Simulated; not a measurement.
Crystal: LiPb.

```
Pb Li
1.0
     3.52200    0.00000    0.00000
     0.00000    3.52200    0.00000
     0.00000    0.00000    3.52200
Pb Li
1 1
Direct
  0.00000 0.00000 0.00000
  0.50000 0.50000 0.50000
```

| Quantity | Value |
| --- | --- |
| Program | unnamed code |
| Task | relaxation of cell and atoms |
| Functional | BLYP |
| Potentials or basis | built-in PAW |
| Cutoff | 420 eV (not typed: the program's choice for these potentials) |
| k mesh | 8 × 8 × 8 |
| Occupations | fermi-dirac, width 0.05 eV |
| Spin | no spin polarisation |

At the start: volume 21.84 Å³/atom.

Problem. How do energy, volume and symmetry change on relaxing?

Solution. It ends after 5 steps and the volume is 24.24 Å³/atom (+10.9 %); space group Pm-3m (No. 221, to 0.05 Å).

The path:
```
step  energy change (eV)  largest force (eV/Å)  volume (Å³)
   1              0.0000                0.0000        43.69
   2             -0.0460                0.0000        49.62
   3             -0.0483                0.0000        48.66
   4             -0.0484                0.0000        48.47
   5             -0.0489                0.0000        48.47
```

Final structure:
```yaml
crystal:
  lattice:
    - [3.64611, 0.00000, 0.00000]
    - [0.00000, 3.64611, 0.00000]
    - [0.00000, 0.00000, 3.64611]
  atoms:
    - { symbol: Pb, position: [0.00000, 0.00000, 0.00000] }
    - { symbol: Li, position: [0.50000, 0.50000, 0.50000] }
```

Caveat: the plane-wave basis is chosen anew once the cell has moved, so the energies of steps on either side of that aren't comparable; the PAW data sets come from PBE, with cores solved anew for the run's functional, which leaves a small shift of forces and pressure.

Timing: the BLYP cell relaxation behind this (2 atoms in its input) needed 4.3 s (wall time) on 2 threads of Intel Xeon Platinum 8259CL (Skylake/Cascade Lake), with a peak memory of 0.39 GiB. Command: `dft run input.yaml --threads 2 --pin off --max-ram 5632MiB --backend cpu --events-out ev --progress --plain --runs-dir out`. The host was shared with other jobs. The program was a development build.
